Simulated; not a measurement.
# Al2O3 (C2/c): equation of state

Aim: energy against volume of Al2O3 in PBE, for its equilibrium volume and stiffness.

Program: an electronic-structure code. These are calculated values, not measurements. Logs are shortened: lines on timing, memory, paths and dates and some standing lists are left out, and cuts for length are marked.

**1. Starting point**

It takes space group C2/c (No. 15, monoclinic). The conventional cell has a = 8.867 Å, b = 5.740 Å, c = 5.146 Å, α = 90.00°, β = 115.17°, γ = 90.00°. Al (site symmetry 1) has 5 O at 1.78 to 2.02 Å as nearest neighbours. O (site symmetry 1) has 3 Al at 1.78 to 1.89 Å as nearest neighbours. O (site symmetry 2) is surrounded by 4 Al at 1.88 to 2.02 Å.

The cell comes from a database or a generator and needn't be the stable form of this composition.

**2. Single point, PBE, 11.14 Å³/atom (volume scaled by 0.94)**

input.yaml

```yaml
crystal:
  lattice:
    - [4.3429726632, -2.8113105674, 0.0]
    - [4.3429726632, 2.8113105674, 0.0]
    - [-2.1438755709, 0.0, 4.5627715894]
  atoms:
    - { symbol: Al, position: [0.742024, 0.927251, 0.418957] }
    - { symbol: Al, position: [0.257976, 0.072749, 0.581043] }
    - { symbol: Al, position: [0.927251, 0.742024, 0.918957] }
    - { symbol: Al, position: [0.072749, 0.257976, 0.081043] }
    - { symbol: O, position: [0.392686, 0.180622, 0.354953] }
    - { symbol: O, position: [0.957358, 0.042642, 0.25] }
    - { symbol: O, position: [0.819378, 0.607314, 0.145047] }
    - { symbol: O, position: [0.607314, 0.819378, 0.645047] }
    - { symbol: O, position: [0.042642, 0.957358, 0.75] }
    - { symbol: O, position: [0.180622, 0.392686, 0.854953] }
hamiltonian:
  xc: pbe
  pseudopotentials: { kind: paw }
kpoints:
  mp_grid: { grid: [6, 6, 6] }
scf:
  occupations: { method: fermi_dirac, width: 0.05 }
output:
  forces: true
  stress: true
  eigenvalues: true
```

Potentials or basis: built-in PAW.

Launch:

```bash
dft run input.yaml --threads 4 --pin off --max-ram 11264MiB --backend cpu --events-out ev --progress --plain --runs-dir out
```

Log:

```text
Warning: RAYON_NUM_THREADS=4 ignored (pool sized by the plan → 4); use --threads N
Engine: dft, aarch64-unknown-linux-gnu
Pseudopotentials: kind: paw
Pseudopotential: Al, paw, valence charge 3, recommended cutoff 420 eV (normal), Al.paw
Pseudopotential: O, paw, valence charge 6, recommended cutoff 420 eV (normal), O.paw
Functional definition: PBE
  parameter kappa = 0.804
  parameter beta = 0.06672455060314922
  exchange = pbe_x(kappa = kappa, mu = beta*pi^2/3)
  correlation = pbe_c(beta = beta)
Crystal: 10 atoms, lattice volume = 111.418 Å³
Basis set: ecut = 420 eV, 2199 PW (Γ), exchange–correlation on 72×72×72 points (8 copies of the dense FFT grid, shifted against one another)
Bands: 34, of which v1, the nominal top of the filled ones, is band 24 counted from 1 (23 counted from 0)
Symmetry: 4 space group operations
Space group: C2/c (ITA 15), of the structure as read, at distance tolerance 4.8e-5 Å
k-points: 68 of 216
Non-local potential: Al, projectors of the file, l = 0: 2, l = 1: 2, l = 2: 1
Non-local potential: O, projectors of the file, l = 0: 2, l = 1: 2, l = 2: 1
PAW form: soft (Blöchl's): semilocal exchange-correlation on the pseudo side does not see the compensation charge
PAW one-centre angular grid: Al, 110 points (default); XC on 64 Gauss nodes
PAW one-centre angular grid: O, 110 points (default); XC on 64 Gauss nodes
Initial density: superposition of atomic densities (neutral atoms: chi_scale 0, normalization atom), corrected by the library's trained network
Initial wavefunctions: pseudopotential atomic-orbital guess
Functional: x = pbe(κ = 0.804, μ = 0.2195149727645171), c = pbe(β = 0.06672455060314922)
SCF iter   1: F=—  HF=-5568.392211 eV  |F-HF|=—  |Δ(HF+E_count)|=         —  Δρ=2.50e-3  dr2=4.57e-3  ethr=1.77e-3  ⟨swp⟩=6.8  Hψ=12106  notcnv=0  defer=36
preconditioner: auto → Resta (q_TF=auto, 2.371 Å⁻¹)  ε∞=3.2  [insulator: Δε(μ)=5.021 eV  Ē_g=16.457 eV  σ=0.050 eV  W_gap=1.00  n_scr=20 (ndim 8)  ℏωp=24.4 eV  f_vac=0.087  D(μ)=0.00/eV (n_scr^D=0)  ε∞_Penn≈3.2]
SCF iter   2: F=—  HF=-5568.393862 eV  |F-HF|=—  |Δ(HF+E_count)|=   1.65e-3  Δρ=1.25e-3  dr2=9.30e-4  ethr=9.53e-6  ⟨swp⟩=2.0  Hψ=4350  notcnv=0  defer=126
SCF iter   3: F=—  HF=-5568.394569 eV  |F-HF|=—  |Δ(HF+E_count)|=   7.07e-4  Δρ=5.84e-4  dr2=2.64e-4  ethr=1.94e-6  ⟨swp⟩=2.6  Hψ=3433  notcnv=0  defer=72
automatic band count: iteration 3 solves 33 bands in place of 34: the levels show a gap, and the empty bands left out lie too high to hold charge; the band table lists the bands solved (type scf.n_extra_bands for more)
SCF iter   4: F=—  HF=-5568.394867 eV  |F-HF|=—  |Δ(HF+E_count)|=   2.99e-4  Δρ=9.92e-5  dr2=1.06e-5  ethr=5.51e-7  ⟨swp⟩=2.0  Hψ=3192  notcnv=0  defer=72
SCF iter   5: F=—  HF=-5568.394840 eV  |F-HF|=—  |Δ(HF+E_count)|=   2.67e-5  Δρ=1.91e-5  dr2=3.19e-7  ethr=2.22e-8  ⟨swp⟩=2.0  Hψ=3324  notcnv=0  defer=72
SCF iter   6: F=-5568.394841 eV  HF=-5568.394841 eV  |F-HF|=1.63e-8  |Δ(HF+E_count)|=   5.09e-7  Δρ=5.36e-6  dr2=2.51e-8  ethr=2.08e-10  ⟨swp⟩=10.8  Hψ=10912  notcnv=0
SCF 1 converged in 6 iterations: F = -5568.394841 eV  dr2 = 2.51e-8
SCF converged after 6 iterations
Free energy (F): -5568.394841 eV
Harris-Foulkes:  -5568.394841 eV  (|F-HF|=1.63e-8)
Internal energy: -5568.394841 eV  (E = F + TS)
E sigma→0 (E₀):  -5568.394841 eV
Fermi energy:    6.740212 eV
--- Per-component energies (eV) ---
  E_band       = -102.918405
  E_kinetic    = 1184.755898
  E_local      = -2723.391197  (includes V_loc(G=0)·N_el)
  E_nonlocal   = 327.868000
  E_hartree    = 1019.282935
  E_xc         = -612.578680
  E_vxc        = -695.059247  (∫ρ·V_xc dr)
  E_paw        = -2824.054385  (= ΣΔE_a)
  E_vpaw       = -235.676587  (= ΣTr[D̂ρ^β])
  E_aug_tail   = 0.015184  (compensation charges beyond the density's cutoff)
  E_ewald      = -1940.292597
  E_smearing   = -0.000000  (= −TS)
  E_closure    = -0.000000  (closes the sum)
  Σ components = -5568.394841   (vs F -5568.394841, Δ=0.00e0)
--- Forces (eV/Å), atoms counted from 1 ---
  atom   1  Al     0.26083274    -0.03553993     0.08023287
  atom   2  Al    -0.26083274     0.03553993    -0.08023287
  atom   3  Al     0.26083274     0.03553993     0.08023287
  atom   4  Al    -0.26083274    -0.03553993    -0.08023287
  atom   5  O      0.60442093     0.18074676     0.08547276
  atom   6  O      0.00000000     0.36226930    -0.00000000
  atom   7  O     -0.60442093     0.18074676    -0.08547276
  atom   8  O     -0.60442093    -0.18074676    -0.08547276
  atom   9  O      0.00000000    -0.36226930     0.00000000
  atom  10  O      0.60442093    -0.18074676     0.08547276
  max |Σ_I F_I| component: 1.11e-16 eV/Å
--- Stress (GPa, compression-positive) ---
       10.704821       0.000000      -0.450352
        0.000000      13.204222      -0.000000
       -0.450367      -0.000000      12.642324
  P = ⅓ Tr σ = 12.1838 GPa (121.838 kbar)
--- Band table (eV; the first three rows and the last of 68) ---
  k-point 0: bands = ["-14.6675", "-13.0143", "-12.8261", "-12.7251", "-12.3759", "-11.9242", "-2.3861", "-2.1325", "-0.9371", "-0.5401", "-0.0680", "0.3021", "1.0403", "1.3520", "1.3609", "2.2015", "2.5066", "2.7731", "3.1314", "3.1530", "3.5068", "3.5232", "4.1008", "4.1687", "9.1943", "12.9354", "13.7276", "14.0838", "14.1469", "14.3952", "14.6125", "15.1658", "16.2129"]
  k-point 1: bands = ["-14.5798", "-13.1756", "-12.8357", "-12.7208", "-12.3233", "-11.9382", "-2.1875", "-2.1187", "-0.9771", "-0.5373", "0.0545", "0.2190", "1.0902", "1.3322", "1.7417", "2.1108", "2.2982", "2.5424", "2.8621", "3.2653", "3.5022", "3.5208", "4.0336", "4.1046", "9.6172", "12.9345", "13.3879", "13.8294", "14.0899", "14.2011", "15.0567", "15.6450", "16.1269"]
  k-point 2: bands = ["-14.3298", "-13.5376", "-12.8376", "-12.7543", "-12.2048", "-11.9876", "-2.0713", "-1.9154", "-0.8308", "-0.2916", "0.0882", "0.3660", "0.7671", "1.4222", "1.6130", "2.1337", "2.2956", "2.3027", "2.5395", "3.1922", "3.4667", "3.5829", "3.9300", "3.9356", "10.5836", "12.5243", "12.8926", "13.2414", "14.4366", "14.5089", "15.5039", "16.1879", "16.2791"]
  k-point 67: bands = ["-13.7577", "-13.7577", "-12.9680", "-12.9680", "-12.2099", "-12.2099", "-1.1948", "-1.1948", "-0.6410", "-0.6410", "0.1977", "0.1977", "1.2839", "1.2839", "1.7885", "1.7885", "2.2275", "2.2275", "2.3514", "2.3514", "3.3446", "3.3446", "3.5073", "3.5073", "12.2837", "12.2837", "13.5046", "13.5046", "14.6901", "14.6901", "15.4874", "15.4874", "16.2184"]
```

Wall time 3.5 s (4 threads of Arm Neoverse V1, shared host); peak memory 0.51 GiB.

What came out:

```
Free energy            : -5568.3948 eV
Pressure               : 12.2 GPa
Largest force          : 0.637 eV/Å
Band gap on the k mesh : 5.03 eV, direct
```

Caveat: the pressure holds a Pulay correction of +0.7 GPa for the finite cutoff.

**3. Single point, PBE, 11.38 Å³/atom (volume scaled by 0.96)**

Changes to input.yaml since step 2:

```diff
@@ -2,5 +2,5 @@
   lattice:
-    - [4.3429726632, -2.8113105674, 0.0]
-    - [4.3429726632, 2.8113105674, 0.0]
-    - [-2.1438755709, 0.0, 4.5627715894]
+    - [4.3735579855, -2.8311091815, 0.0]
+    - [4.3735579855, 2.8311091815, 0.0]
+    - [-2.1589737836, 0.0, 4.5949048424]
   atoms:
```

Potentials or basis: built-in PAW.

Launch:

```bash
dft run input.yaml --threads 4 --pin off --max-ram 11264MiB --backend cpu --events-out ev --progress --plain --runs-dir out
```

Log:

```text
Warning: RAYON_NUM_THREADS=4 ignored (pool sized by the plan → 4); use --threads N
Engine: dft, aarch64-unknown-linux-gnu
Pseudopotentials: kind: paw
Pseudopotential: Al, paw, valence charge 3, recommended cutoff 420 eV (normal), Al.paw
Pseudopotential: O, paw, valence charge 6, recommended cutoff 420 eV (normal), O.paw
Functional definition: PBE
[... 59 lines left out ...]
  atom  10  O      0.39827158    -0.10399133     0.04693485
  max |Σ_I F_I| component: 5.55e-17 eV/Å
--- Stress (GPa, compression-positive) ---
        6.953340       0.000000      -0.230182
        0.000000       8.580005      -0.000000
       -0.230196      -0.000000       8.319055
  P = ⅓ Tr σ = 7.9508 GPa (79.508 kbar)
--- Band table (eV; the first three rows and the last of 68) ---
  k-point 0: bands = ["-14.7429", "-13.1463", "-12.9622", "-12.8608", "-12.5217", "-12.0887", "-2.4965", "-2.2583", "-1.0488", "-0.6734", "-0.1882", "0.1573", "0.8892", "1.2006", "1.2164", "2.0496", "2.3306", "2.5954", "2.9498", "2.9789", "3.3224", "3.3402", "3.8939", "3.9695", "8.8525", "12.6184", "13.4425", "13.7381", "13.7854", "14.0888", "14.2660", "14.7726", "15.8019"]
  k-point 1: bands = ["-14.6579", "-13.3006", "-12.9711", "-12.8577", "-12.4713", "-12.1020", "-2.3039", "-2.2437", "-1.0924", "-0.6674", "-0.0682", "0.0803", "0.9391", "1.1773", "1.5871", "1.9589", "2.1262", "2.3668", "2.6856", "3.0885", "3.3195", "3.3354", "3.8293", "3.9076", "9.2768", "12.6407", "13.0907", "13.4505", "13.7854", "13.8148", "14.7197", "15.2652", "15.7604"]
  k-point 2: bands = ["-14.4153", "-13.6492", "-12.9722", "-12.8908", "-12.3576", "-12.1492", "-2.1938", "-2.0375", "-0.9587", "-0.4217", "-0.0453", "0.2355", "0.6129", "1.2651", "1.4638", "1.9663", "2.1318", "2.1396", "2.3632", "3.0105", "3.2912", "3.3945", "3.7355", "3.7389", "10.2477", "12.2330", "12.5865", "12.8924", "14.0087", "14.1992", "15.1614", "15.7429", "15.9101"]
  k-point 67: bands = ["-13.8619", "-13.8619", "-13.0966", "-13.0966", "-12.3617", "-12.3617", "-1.3435", "-1.3435", "-0.7622", "-0.7622", "0.0559", "0.0559", "1.1196", "1.1196", "1.6370", "1.6370", "2.0598", "2.0598", "2.1788", "2.1788", "3.1667", "3.1667", "3.3287", "3.3287", "11.9491", "11.9491", "13.2183", "13.2183", "14.3827", "14.3827", "15.0808", "15.0808", "15.8193"]
```

It took 3.6 s on 4 threads of Arm Neoverse V1, shared host; peak memory 0.51 GiB.

Results:

```yaml
Free_energy: -5568.5435 eV
Pressure: 8.0 GPa
Largest_force: 0.414 eV/Å
Band_gap_on_the_k_mesh: 4.88 eV, direct
```

Caveat: the pressure holds a Pulay correction of +0.7 GPa for the finite cutoff.

**4. Single point, PBE, 11.62 Å³/atom (volume scaled by 0.98)**

Changes to input.yaml since step 3:

```diff
@@ -2,5 +2,5 @@
   lattice:
-    - [4.3735579855, -2.8311091815, 0.0]
-    - [4.3735579855, 2.8311091815, 0.0]
-    - [-2.1589737836, 0.0, 4.5949048424]
+    - [4.4037214075, -2.8506346894, 0.0]
+    - [4.4037214075, 2.8506346894, 0.0]
+    - [-2.1738637285, 0.0, 4.6265948427]
   atoms:
```

Launch:

```bash
dft run input.yaml --threads 4 --pin off --max-ram 11264MiB --backend cpu --events-out ev --progress --plain --runs-dir out
```

Run time: 3.6 s. Hardware: 4 threads of Arm Neoverse V1, shared host; peak memory 0.52 GiB.

Results (log left out):

| Property | Result |
| --- | --- |
| Free energy | -5568.6322 eV |
| Pressure | 4.1 GPa |
| Largest force | 0.210 eV/Å |
| Band gap on the k mesh | 4.74 eV, direct |

Caveat: the pressure holds a Pulay correction of +0.6 GPa for the finite cutoff.

**5. Single point, PBE, 11.85 Å³/atom**

Changes to input.yaml since step 4:

```diff
@@ -2,5 +2,5 @@
   lattice:
-    - [4.4037214075, -2.8506346894, 0.0]
-    - [4.4037214075, 2.8506346894, 0.0]
-    - [-2.1738637285, 0.0, 4.6265948427]
+    - [4.4334771845, -2.8698963189, 0.0]
+    - [4.4334771845, 2.8698963189, 0.0]
+    - [-2.1885524425, 0.0, 4.657856567]
   atoms:
@@ -27 +27,5 @@
   eigenvalues: true
+  write_density: true
+  write_potential: true
+  elf: true
+  volumetric_format: npy
```

Launch:

```bash
dft run input.yaml --threads 4 --pin off --max-ram 11264MiB --backend cpu --events-out ev --progress --plain --runs-dir out
```

It took 5 s on 4 threads of Arm Neoverse V1, shared host; peak memory 0.53 GiB.

Results (log left out):

| Item | Value |
| --- | --- |
| Free energy | -5568.6672 eV |
| Pressure | 0.7 GPa |
| Largest force | 0.048 eV/Å |
| Band gap on the k mesh | 4.60 eV, direct |

Caveat: the pressure holds a Pulay correction of +0.6 GPa for the finite cutoff.

**6. Single point, PBE, 12.09 Å³/atom (volume scaled by 1.02)**

Changes to input.yaml since step 5:

```diff
@@ -2,5 +2,5 @@
   lattice:
-    - [4.4334771845, -2.8698963189, 0.0]
-    - [4.4334771845, 2.8698963189, 0.0]
-    - [-2.1885524425, 0.0, 4.657856567]
+    - [4.4628388162, -2.8889028087, 0.0]
+    - [4.4628388162, 2.8889028087, 0.0]
+    - [-2.2030465897, 0.0, 4.6887041982]
   atoms:
@@ -27,5 +27 @@
   eigenvalues: true
-  write_density: true
-  write_potential: true
-  elf: true
-  volumetric_format: npy
```

Potentials or basis: built-in PAW.

Launch:

```bash
dft run input.yaml --threads 4 --pin off --max-ram 11264MiB --backend cpu --events-out ev --progress --plain --runs-dir out
```

It took 4.3 s on 4 threads of Arm Neoverse V1, shared host; peak memory 0.53 GiB.

It converged, with:

```yaml
Free_energy: -5568.6532 eV
Pressure: -2.5 GPa
Largest_force: 0.170 eV/Å
Band_gap_on_the_k_mesh: 4.47 eV, direct
```

Caveat: the pressure holds a Pulay correction of +0.6 GPa for the finite cutoff.

**7. Single point, PBE, 12.33 Å³/atom (volume scaled by 1.04)**

Changes to input.yaml since step 6:

```diff
@@ -2,5 +2,5 @@
   lattice:
-    - [4.4628388162, -2.8889028087, 0.0]
-    - [4.4628388162, 2.8889028087, 0.0]
-    - [-2.2030465897, 0.0, 4.6887041982]
+    - [4.4918191011, -2.9076624435, 0.0]
+    - [4.4918191011, 2.9076624435, 0.0]
+    - [-2.2173524879, 0.0, 4.7191511825]
   atoms:
```

Launch:

```bash
dft run input.yaml --threads 4 --pin off --max-ram 11264MiB --backend cpu --events-out ev --progress --plain --runs-dir out
```

Run time: 4.2 s. Hardware: 4 threads of Arm Neoverse V1, shared host; peak memory 0.53 GiB.

Results (log left out):

| Quantity | Value |
| --- | --- |
| Free energy | -5568.5950 eV |
| Pressure | -5.3 GPa |
| Largest force | 0.332 eV/Å |
| Band gap on the k mesh | 4.33 eV, direct |

Caveat: the pressure holds a Pulay correction of +0.6 GPa for the finite cutoff.

**8. Single point, PBE, 12.56 Å³/atom (volume scaled by 1.06)**

Changes to input.yaml since step 7:

```diff
@@ -2,5 +2,5 @@
   lattice:
-    - [4.4918191011, -2.9076624435, 0.0]
-    - [4.4918191011, 2.9076624435, 0.0]
-    - [-2.2173524879, 0.0, 4.7191511825]
+    - [4.5204301852, -2.9261830858, 0.0]
+    - [4.5204301852, 2.9261830858, 0.0]
+    - [-2.2314761329, 0.0, 4.7492102807]
   atoms:
```

Launch:

```bash
dft run input.yaml --threads 4 --pin off --max-ram 11264MiB --backend cpu --events-out ev --progress --plain --runs-dir out
```

Run time: 4.5 s. Hardware: 4 threads of Arm Neoverse V1, shared host; peak memory 0.54 GiB.

The run converged. Its results:

* Free energy: -5568.4969 eV
* Pressure: -7.9 GPa
* Largest force: 0.483 eV/Å
* Band gap on the k mesh: 4.20 eV, direct

Caveat: the pressure holds a Pulay correction of +0.6 GPa for the finite cutoff.

**9. Equation of state, PBE**

Potentials or basis: built-in PAW.

This step only gathers the single runs of the series.

Results:

| Item | Value |
| --- | --- |
| Equilibrium volume | 11.90 Å³/atom |
| Bulk modulus at fixed shape and positions | 162 GPa |
| Pressure derivative of the bulk modulus | 4.0 |

Energy against volume, from the lowest point:
```tsv
volume (Å³/atom)	energy (meV/atom)
11.142	27.23
11.379	12.37
11.616	3.49
11.853	0.00
12.090	1.40
12.327	7.22
12.564	17.02
```

Caveat: the cell was scaled at fixed shape and fractional positions, which overstates the stiffness of a crystal with free parameters, most of all of layers and chains.
